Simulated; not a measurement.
# From band curvature to drive current

Plane-wave DFT, PBE, scalar-relativistic PAW potentials, cutoff 420 eV, no spin-orbit coupling; no spin polarisation. Relaxed crystals whose conduction band edge is a single valley at Γ; masses by central differences along the Cartesian axes of the standard setting. A star marks a structure that wasn't matched here to a measured phase, so it may never have been made and needn't be stable; unstarred phases aren't always the most stable ones.

| crystal | gap (eV) | gap kind | m_x | m_y | m_z (mₑ) |
| --- | --- | --- | --- | --- | --- |
| TiO₂ (P4_2/mnm) | 1.86 | direct | 1.16 | 1.16 | 0.577 |
| Ga₂O₃ (C2/m) | 2.01 | indirect | 0.22 | 0.231 | 0.211 |
| MgO (Fm-3m) | 4.46 | direct | 0.337 | 0.337 | 0.337 |
| ZnSe (F-43m) | 1.15 | direct | 0.0906 | 0.0906 | 0.0906 |
| ZnIn₂O₄ (Fd-3m)* | 1.19 | indirect | 0.171 | 0.171 | 0.171 |

Task: Take a film 5 nm thick, normal along z, current along x, at 300 K. Work out the injection velocity, the density-of-states capacitance and the confinement shift.

Result: For a non-degenerate gas v_T = √(2k_BT/πm_x) = 5.38×10⁶ cm/s ÷ √(m_x/mₑ); one valley with both spins has C_Q = e²√(m_x m_y)/πħ² = 66.9 μF/cm² × √(m_x m_y)/mₑ; hard walls lift the first subband by ħ²π²/(2m_z t²) = 376 meV nm² ÷ (t² m_z/mₑ).
| crystal | v_T (10⁷ cm/s) | C_Q (μF/cm²) | shift (meV) |
| --- | --- | --- | --- |
| TiO₂ (P4_2/mnm) | 0.50 | 77.6 | 26 |
| Ga₂O₃ (C2/m) | 1.15 | 15.1 | 71 |
| MgO (Fm-3m) | 0.93 | 22.5 | 45 |
| ZnSe (F-43m) | 1.79 | 6.1 | 166 |
| ZnIn₂O₄ (Fd-3m)* | 1.30 | 11.4 | 88 |

Task: With a gate oxide of 1 nm equivalent thickness (3.45 μF/cm²), which gives the most current per gate overdrive in the ballistic limit?

Result: The gate capacitance is the series value C_G = 1/(1/C_ox + 1/C_Q), and the current goes as C_G v_T: ZnSe (F-43m) 1.00, ZnIn₂O₄ (Fd-3m)* 0.88, Ga₂O₃ (C2/m) 0.82, MgO (Fm-3m) 0.71, TiO₂ (P4_2/mnm) 0.42 (relative). For an isotropic mass C_G v_T peaks where C_Q = C_ox, at about 0.05 mₑ. The lightest mass wins here, since its C_Q of 6.1 μF/cm² costs less than its speed gains. C_Q is the degenerate value and v_T the non-degenerate one; at high drain bias only forward-going states fill, which halves C_Q, while degeneracy raises the velocity, so values within about 10 % of each other aren't ranked. Scattering and the charge centroid are left out, and so are side valleys, which confinement lifts less and can make the lowest. Members with gaps over 3 eV here are hard to dope and contact. In oxides whose conduction band is of d states, electrons tend to self-trap as polarons, and the band mass says little. Semilocal functionals give gaps too small and so, as a rule, masses too light.

Cost: about 15 core-minutes for the runs cited, on Arm Neoverse V2, Intel Xeon Platinum 8488C (Sapphire Rapids), AMD EPYC 9R45 (Zen 5) and other processors (shared hosts).